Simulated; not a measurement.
The system is MnPt.

```
Pt Mn
1.0
     2.83000    0.00000    0.00000
     0.00000    2.83000    0.00000
     0.00000    0.00000    3.66000
Pt Mn
1 1
Direct
  0.50000 0.50000 0.50000
  0.00000 0.00000 0.00000
```

| Quantity | Value |
| --- | --- |
| Program | unnamed code |
| Task | relaxation of cell and atoms |
| Functional | HSEsol |
| Potentials or basis | built-in PAW |
| Cutoff | 420 eV (not typed: the program's choice for these potentials) |
| k mesh | 5 × 5 × 4 |
| Occupations | fermi-dirac, width 0.05 eV |
| Spin | collinear spin, ferromagnetic start |
| Starting moments | [0.0, 4.0] μB |

At the start: volume 14.66 Å³/atom.

Problem. Where does the relaxation end?

Solution. It ends after 6 steps and the volume is 14.93 Å³/atom (+1.9 %); space group P4/mmm (No. 123, to 0.05 Å); moment 4.70 μB per cell.

Step by step:
```csv
step,energy change (eV),largest force (eV/Å),volume (Å³)
1,0.0000,0.0000,29.31
2,-0.1170,0.0000,29.88
3,-0.1294,0.0000,29.71
4,-0.1306,0.0000,29.89
5,-0.1307,0.0000,29.87
6,-0.1309,0.0000,29.87
```

Final structure:
```
Pt Mn
1.0
     2.96626    0.00000    0.00000
     0.00000    2.96626    0.00000
     0.00000    0.00000    3.39428
Pt Mn
1 1
Direct
  0.50000 0.50000 0.50000
  0.00000 0.00000 0.00000
```

Caveat: the k mesh is coarse (spacing up to 0.44 Å⁻¹), so the values aren't converged, least of all with exact exchange; the magnetic or orbital state may not be the lowest; the plane-wave basis is chosen anew once the cell has moved, so the energies of steps on either side of that aren't comparable; the PAW data sets come from PBE, with cores solved anew for the run's functional, which leaves a small shift of forces and pressure.

Time and hardware: the HSEsol cell relaxation behind this (2 atoms in its input) took 82 s on one NVIDIA H100 GPU, with 2 threads of AMD EPYC 7R13 (Zen 3). The host was shared, and the program was a development build.
